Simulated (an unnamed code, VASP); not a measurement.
## CuO: VASP and the unnamed code over several settings

```
Cu O
1.0
     2.34465   -1.71340    0.00000
     2.34465    1.71340    0.00000
    -0.86055    0.00000    5.05944
Cu O
2 2
Direct
  0.00320 0.49680 0.00000
  0.49680 0.00320 0.50000
  0.57140 0.40560 0.25370
  0.40560 0.57140 0.75370
```

Single points on this cell with VASP 6.6.1 and the unnamed code. Each row is one pair of runs. Alike in all rows: spin: off; k mesh: 10 × 10 × 5; smearing: fermi-dirac, width 0.05 eV; VASP's potentials, cutoff: VASP PAW PBE potentials, release 64 (Cu, O), 520 eV.

```tsv
level	unnamed code's potentials, cutoff	gap on the k mesh at the Fermi level (eV), VASP	gap on the k mesh at the Fermi level (eV), the unnamed code	pressure (GPa), VASP	pressure (GPa), the unnamed code	largest component of the traceless stress (GPa), VASP	largest component of the traceless stress (GPa), the unnamed code
PBE	unnamed-code PAW, 420 eV	none	none	6.4	5.7	1.83	1.74
PBE	PseudoDojo standard (PBE files), 1252 eV	none	none	6.4	5.5	1.83	1.66
PBE	unnamed-code NC, 1252 eV	none	none	6.4	5.7	1.83	1.69
```

Pressure (GPa): the two programs differ by at most 0.83; largest component of the traceless stress (GPa): the two programs differ by at most 0.168.

A gap of «none» marks a metal or a gap that the smearing closes.

Caveats: the run has no spin polarisation (some rows); semilocal functionals often make such compounds metallic where correlation or magnetic order opens a gap, which also shifts bond lengths (some rows); the pressure holds a Pulay correction of +0.7 GPa for the finite cutoff (unnamed code).

Wall times: PBE single point in the unnamed code (3 runs), 7.1 to 24 s each on 2 threads. They ran on various Arm Neoverse and Intel Xeon processors. The hosts were shared with other jobs. The unnamed code was a development build.
